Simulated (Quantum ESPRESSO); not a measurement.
## CuCl: dielectric tensor with BLYP

Crystal: CuCl.

```
Cu Cl
1.0
     3.91000    0.00000    0.00000
    -1.95500    3.38616    0.00000
     0.00000    0.00000    6.42000
Cu Cl
2 2
Direct
  0.66667 0.33333 0.50000
  0.33333 0.66667 0.00000
  0.66667 0.33333 0.88500
  0.33333 0.66667 0.38500
```

- Program: Quantum ESPRESSO 7.5
- Task: dielectric tensor
- Functional: BLYP
- Potentials or basis: GBRV 1.5 PBE
- Cutoff: 762 eV
- Density cutoff: 6095 eV
- k mesh: 6 × 6 × 2, shifted
- Occupations: fermi-dirac, width 0.05 eV
- Spin: no spin polarisation
- Mixing beta: 0.5
- Most SCF iterations: 120
- SCF threshold: 8e-10 Ry

```yaml
Pressure: 0.7 GPa
Largest_force: 0.076 eV/Å
Electronic_dielectric_tensor_diagonal: 4.90, 4.90, 4.45
Born_charges_mean_of_the_diagonal: Cu +1.14; Cl -1.17 e
```

Forces in eV/Å, atoms in the order of the input:
```
Cu   0.000  0.000  0.076
Cu   0.000  0.000  0.076
Cl   0.000  0.000 -0.076
Cl   0.000  0.000 -0.076
```

Stress tensor (GPa, compression positive):
```
0.89 0.00 0.00
0.00 0.89 0.00
0.00 0.00 0.24
```

Levels at points of the mesh, in eV from the valence-band top:
```
           k point  band 23  band 24  band 25  band 26  band 27  band 28  band 29  band 30
(0.00, 0.00, 0.25)    -0.30    -0.30     0.00     0.00     1.18     2.54     6.25     6.38
```

Electronic dielectric tensor:
```
4.90 0.00 0.00
0.00 4.90 0.00
0.00 0.00 4.45
```

Born effective charge tensors (e):
atom 1, Cu
```
1.17 0.00 0.00
0.00 1.17 0.00
0.00 0.00 1.08
```
atom 2, Cu
```
1.17 0.00 0.00
0.00 1.17 0.00
0.00 0.00 1.08
```
atom 3, Cl
```
-1.20  0.00  0.00
 0.00 -1.20  0.00
 0.00  0.00 -1.12
```
atom 4, Cl
```
-1.20  0.00  0.00
 0.00 -1.20  0.00
 0.00  0.00 -1.12
```

It took 22 min on 1 thread of Intel(R) Xeon(R) Processor @ 2.50GHz (Skylake/Cascade Lake), with other jobs on the host, peak memory 0.38 GiB.

Caveat: the k mesh is coarse (spacing up to 0.49 Å⁻¹), so the values aren't converged; the mesh is thin for the dielectric tensor, Born charges and intensities, which usually come out too large; the potentials were made for another functional, which shifts forces and pressure; the gap on the mesh is small and may close between mesh points, in which case fixed occupations spoil the response; the Born charges break their sum rule by 0.07 e, a sign of too thin a mesh.
